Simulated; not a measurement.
**CsAuF$_{3}$: moving Cs off its site**

CsAuF$_{3}$, Pm-3m, a = 4.561 Å. The structure is a Materials Project entry; whether it is the stable form wasn't checked. The program: PBE, PAW, 420 eV, Γ-centred 10×10×10 mesh on 5 atoms, Gaussian smearing 0.15 eV; no spin polarisation.

```
Cs Au F
1.0
     4.56055    0.00000    0.00000
     0.00000    4.56055    0.00000
     0.00000    0.00000    4.56055
Cs Au F
1 1 3
Direct
  0.50000 0.50000 0.50000
  0.00000 0.00000 0.00000
  0.00000 0.00000 0.50000
  0.50000 0.00000 0.00000
  0.00000 0.50000 0.00000
```

Atom 1 (Cs) moves by x along the unit vector (0.707, 0.707, 0.000), with its periodic images; all else is held. y is the free energy of the cell over the start, F the force along the path summed over the moved atoms. Symmetry makes y even in x.

| x (Å) | y (meV) | F (eV/Å) |
| --- | --- | --- |
| -0.1000 | ? | ? |
| -0.0333 | 0.78 | 0.05 |
| 0.0000 | 0.00 | 0.00 |
| 0.0167 | 0.20 | -0.02 |
| 0.0500 | 1.76 | -0.07 |
| 0.0667 | 3.13 | -0.09 |
| 0.0833 | 4.90 | -0.12 |

**Question.** Fit y = c2 x² + c4 x⁴ to the energies of the other rows, give the force constant, and predict energy and force of the missing row.

**Answer.** Least squares on the rows shown. y = 701.5 x² + 647.9 x⁴. The force constant is 2 c2 = 1.40 eV/Å² (for all images moving together, not for a lone atom). The force −dy/dx at the missing row is 0.14 eV/Å (computed 0.14). At x = -0.1000 the fit asked for gives 7.08 meV. The run gave 7.08 meV, the same to the digits shown. The form still works here, 20 % of the fitted range beyond its end.

The cell has an odd number of electrons and ran without spin polarisation, so a magnetic or disproportionated state may lie lower. Spin–orbit coupling is left out, which can shift energies with elements as heavy as these.

Symmetry holds off the tilts and polar distortions that many cubic perovskites undergo.

Cost: 7 runs of about 4.5 core-minutes in all, on Arm Neoverse V1 (shared hosts).